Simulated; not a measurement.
A plane-wave DFT run (scalar-relativistic PAW potentials unless the input names others): input and command.

```yaml
crystal:
  lattice:
    - [3.3616054943, 0.0, 0.0]
    - [0.0, 3.3616054943, 0.0]
    - [0.0, 0.0, 7.7671801539]
  atoms:
    - { symbol: Si, position: [0.0, 0.0, 0.3357137981], spin: 2.0 }
    - { symbol: Si, position: [0.5, 0.5, 0.1642862019] }
    - { symbol: Si, position: [0.5, 0.5, 0.8357137981] }
    - { symbol: Si, position: [0.0, 0.0, 0.6642862019] }
    - { symbol: Mo, position: [0.0, 0.0, 0.0] }
    - { symbol: Mo, position: [0.5, 0.5, 0.5] }
basis:
  ecutwfc: 420
kpoints:
  mp_grid: { grid: [12, 12, 6] }
hamiltonian:
  xc: pbe
scf:
  occupations: { method: gaussian, width: 0.1 }
  max_iter: 60
output:
  forces: true
  eigenvalues: true
  stress: true
```

```bash
dft run input.yaml --threads 1 --pin off --max-ram 2560MiB --backend cpu --events-out ev --progress --plain --runs-dir out
```

Task: What will the program do with this input?

Result: The program refuses it, because of a moment without spin polarisation (crystal.atoms[0].spin: not typed → 2.0). Without that key it is accepted.

Abridged log:
```
Error: inconsistent input (magnetization.spin_polarized): false but per-atom `spin:`, `per_species`, `initial_magnetization`, `magnetic_field`, or `spin_locking` is set
```